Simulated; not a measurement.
WN2 (P6_3/mmc) from a database of computed structures at its r2SCAN geometry, run in a plane-wave code at 4 levels of theory. (Simulation; no magnetic order is allowed.)

The LDA input:
```yaml
crystal:
  lattice:
    - [2.9159708017, 0.0, 0.0]
    - [-1.4579854009, 2.525304791, 0.0]
    - [0.0, 0.0, 7.7467071223]
  atoms:
    - { symbol: W, position: [0.3333333333, 0.6666666667, 0.75] }
    - { symbol: W, position: [0.6666666667, 0.3333333333, 0.25] }
    - { symbol: "N", position: [0.0, 0.0, 0.9095126547] }
    - { symbol: "N", position: [0.0, 0.0, 0.0904873453] }
    - { symbol: "N", position: [0.0, 0.0, 0.4095126547] }
    - { symbol: "N", position: [0.0, 0.0, 0.5904873453] }
kpoints:
  mp_grid: { grid: [12, 12, 4] }
  band_path:
    path:
      - [0.0, 0.0, 0.0]
      - [0.5, 0.0, 0.0]
      - [0.3333333333, 0.3333333333, 0.0]
      - [0.0, 0.0, 0.5]
      - [0.5, 0.0, 0.5]
      - [0.3333333333, 0.3333333333, 0.5]
      - [0.268229, 0.268229, 0.0]
    npoints: 1
hamiltonian:
  xc: lda
scf:
  occupations: { method: fixed }
  n_extra_bands: 5
output:
  forces: true
  stress: true
  eigenvalues: true
```

Main results, then, where recorded, the levels near the gap in eV from the Fermi energy (columns number the bands from 0), one row a point of the path (Γ, M, K, A, L, H, K–Γ (0.20)):
```
Crystal: 6 atoms, lattice volume = 57.045 Å³
Symmetry: 24 space group operations
Space group: P63/mmc (ITA 194)
```
```
Basis set: ecut = 420 eV, 1117 PW (Γ)
k-points: 57 of 576
SCF converged after 6 iterations
Free energy (F): -21758.355322 eV
Fermi energy:    17.313644 eV
--- Forces (eV/Å), atoms counted from 1 ---
  atom   1  W       0.00000      0.00000      0.00000
  atom   2  W       0.00000      0.00000      0.00000
  atom   3  N       0.00000      0.00000      0.19172
  atom   4  N       0.00000      0.00000    -0.19172
  atom   5  N       0.00000      0.00000      0.19172
  atom   6  N       0.00000      0.00000    -0.19172
--- Stress (GPa, compression-positive) ---
       -9.965502       0.000000       0.000000
        0.000000      -9.965502       0.000000
        0.000000       0.000000     -11.942947
  P = ⅓ Tr σ = -10.6247 GPa (-106.247 kbar)
```
```tsv
band_19	band_20	band_21	band_22	band_23	band_24	band_25	band_26
-4.207	-3.018	-1.975	-1.975	-0.877	1.539	1.539	2.956
-3.729	-2.734	-2.466	-1.387	-0.853	3.525	3.574	3.938
-3.471	-2.807	-2.807	-0.501	-0.501	1.720	1.720	2.003
-2.980	-2.980	-2.980	-1.530	-1.530	2.251	2.251	2.251
-4.180	-2.102	-2.102	-1.463	-1.463	3.586	3.586	3.681
-4.663	-2.392	-2.392	0.000	0.000	1.711	1.711	3.240
-2.978	-2.598	-2.331	-1.187	-0.720	1.307	2.172	3.414
```

The LDA gap is indirect, 1.31 eV (H to K–Γ (0.20 of the way from K)), below the direct gap of 1.71 eV at H.

PBE+SOC. Against the first input these blocks differ (the band path and keys that only write files left aside):
```yaml
hamiltonian:
  xc: pbe
scf:
  occupations: { method: fermi_dirac, width: 0.02 }
  n_extra_bands: 10
magnetization:
  noncollinear: true
  spin_orbit: true
```

```
Basis set: ecut = 420 eV, 1117 PW (Γ)
k-points: 57 of 576
SCF converged after 8 iterations
Free energy (F): -22356.397798 eV
Fermi energy:    18.389699 eV
--- Forces (eV/Å), atoms counted from 1 ---
  atom   1  W       0.00000      0.00000      0.00000
  atom   2  W       0.00000      0.00000      0.00000
  atom   3  N       0.00000      0.00000      0.11602
  atom   4  N       0.00000      0.00000    -0.11602
  atom   5  N       0.00000      0.00000      0.11602
  atom   6  N       0.00000      0.00000    -0.11602
--- Stress (GPa, compression-positive) ---
        5.011402       0.000000       0.000000
        0.000000       5.011402       0.000000
        0.000000       0.000000       6.639925
  P = ⅓ Tr σ = 5.5542 GPa (55.542 kbar)
```
```tsv
band_38	band_39	band_40	band_41	band_42	band_43	band_44	band_45	band_46	band_47	band_48	band_49	band_50	band_51	band_52	band_53
-4.771	-4.771	-3.784	-3.784	-2.806	-2.806	-2.606	-2.606	-1.510	-1.510	0.611	0.611	1.086	1.086	2.156	2.156
-4.453	-4.453	-3.472	-3.472	-3.233	-3.233	-2.097	-2.097	-1.557	-1.557	2.526	2.526	3.022	3.022	3.042	3.042
-4.036	-4.036	-3.515	-3.515	-3.493	-3.493	-1.418	-1.418	-1.008	-1.008	0.985	0.985	1.013	1.013	1.197	1.197
-3.731	-3.731	-3.686	-3.686	-3.686	-3.686	-2.227	-2.227	-2.227	-2.227	1.579	1.579	1.579	1.579	1.613	1.613
-4.949	-4.949	-2.878	-2.878	-2.878	-2.878	-2.129	-2.129	-2.129	-2.129	2.657	2.657	2.657	2.657	3.160	3.160
-5.346	-5.346	-3.220	-3.220	-3.073	-3.073	-0.880	-0.880	-0.560	-0.560	0.966	0.966	1.000	1.000	2.247	2.247
-3.706	-3.706	-3.390	-3.390	-3.012	-3.012	-1.937	-1.937	-1.393	-1.393	0.540	0.540	1.438	1.438	2.655	2.655
```

PBE+SOC gives an indirect gap of 1.10 eV, from H to K–Γ (0.20 of the way from K); the least direct gap is 1.53 eV at H. With the atoms held, the mean pressure is +5.55 GPa (compression positive).

Problem. In the first input these blocks are replaced (the band path and keys that only write files left aside):
```yaml
hamiltonian:
  xc: r2scan
```
What comes out?

Solution.
```
Basis set: ecut = 500 eV, 1445 PW (Γ)
k-points: 57 of 576
SCF converged after 7 iterations
Free energy (F): -22336.028426 eV
Fermi energy:    17.479541 eV
--- Forces (eV/Å), atoms counted from 1 ---
  atom   1  W       0.00000      0.00000      0.00000
  atom   2  W       0.00000      0.00000      0.00000
  atom   3  N       0.00000      0.00000    -0.00146
  atom   4  N       0.00000      0.00000      0.00146
  atom   5  N       0.00000      0.00000    -0.00146
  atom   6  N       0.00000      0.00000      0.00146
--- Stress (GPa, compression-positive) ---
       -0.026429       0.000000       0.000000
        0.000000      -0.026429       0.000000
        0.000000       0.000000       0.018408
  P = ⅓ Tr σ = -0.0115 GPa (-0.115 kbar)
```
```tsv
band_19	band_20	band_21	band_22	band_23	band_24	band_25	band_26
-4.332	-3.176	-2.022	-2.022	-0.780	1.742	1.742	3.314
-3.825	-2.822	-2.540	-1.366	-0.920	3.673	3.811	4.119
-3.579	-2.883	-2.883	-0.501	-0.501	1.816	1.816	2.140
-3.077	-3.077	-3.077	-1.521	-1.521	2.538	2.538	2.538
-4.327	-2.188	-2.188	-1.475	-1.475	3.766	3.766	3.924
-4.766	-2.477	-2.477	0.000	0.000	1.807	1.807	3.442
-3.057	-2.676	-2.423	-1.208	-0.731	1.411	2.301	3.577
```
The r2SCAN gap is indirect, 1.41 eV (H to K–Γ (0.20 of the way from K)), below the direct gap of 1.81 eV at H. The mean stress is close to zero (-0.01 GPa).

Problem. In the first input these blocks are replaced (the band path and keys that only write files left aside):
```yaml
kpoints:
  mp_grid: { grid: [6, 6, 2] }
hamiltonian:
  xc: pbe0
```
What comes out?

Solution.
```
Basis set: ecut = 420 eV, 1117 PW (Γ)
k-points: 14 of 72
hybrid outer 1: dexx = +3.090e-2 eV, tail = 7.80e-5 eV
hybrid outer 2: dexx = +1.084e-5 eV, tail = 4.26e-8 eV, Δε = 3.45e-3 eV, ΔF = 5.85e-3 eV/Å
hybrid SCF converged: 2 outer / 15 inner (+5 warm-up)
Free energy (F): -22303.709336 eV
Fermi energy:    16.909554 eV
--- Forces (eV/Å), atoms counted from 1 ---
  atom   1  W       0.00000      0.00000      0.00000
  atom   2  W       0.00000      0.00000      0.00000
  atom   3  N       0.00000      0.00000      0.04736
  atom   4  N       0.00000      0.00000    -0.04736
  atom   5  N       0.00000      0.00000      0.04736
  atom   6  N       0.00000      0.00000    -0.04736
--- Stress (GPa, compression-positive) ---
       -4.734110       0.000000       0.000000
        0.000000      -4.734110       0.000000
        0.000000       0.000000      -7.108409
  P = ⅓ Tr σ = -5.5255 GPa (-55.255 kbar)
```
```tsv
band_19	band_20	band_21	band_22	band_23	band_24	band_25	band_26
-4.791	-3.534	-2.204	-2.204	-0.938	2.994	2.994	4.674
-4.269	-3.043	-2.938	-1.581	-1.174	5.059	5.197	5.539
-4.045	-3.301	-3.301	-0.474	-0.474	2.857	2.857	3.528
-3.374	-3.374	-3.374	-1.761	-1.761	3.854	3.854	3.854
-4.815	-2.510	-2.510	-1.700	-1.700	5.148	5.148	5.329
-5.367	-2.784	-2.784	0.000	0.000	2.846	2.846	4.905
-3.470	-3.080	-2.777	-1.296	-0.770	2.549	3.433	4.978
```
PBE0 gives an indirect gap of 2.55 eV, from H to K–Γ (0.20 of the way from K); the least direct gap is 2.85 eV at H. With the atoms held, the mean pressure is -5.5 GPa (compression positive). The stress of a hybrid is loosely converged here.

The hybrids run on coarser meshes, which limits their stresses and small splittings of levels.

Totals of different functionals, or with and without spin-orbit coupling, can't be compared.

Only the levels marked +SOC include spin-orbit coupling.

Time and hardware: 7 timed runs behind this (inputs of 6 atoms) took 2.1 to 36 s of wall time each (median 15 s), on 4 threads of Arm Neoverse V1. Of these: LDA single point, 2.1 s; PBE band structure, 3.9 s; r2SCAN single point, 6 s; PBE relaxation, 15 s; r2SCAN relaxation, 22 s; PBE0 single point, 36 s. Launch command: `dft run input.yaml --threads 4 --pin off --max-ram 5529MiB --backend cpu --events-out ev --progress --plain --runs-dir out`. The times give a sense of scale, and aren't a controlled comparison. The hosts were shared, so the times are rough. The program was a development build.
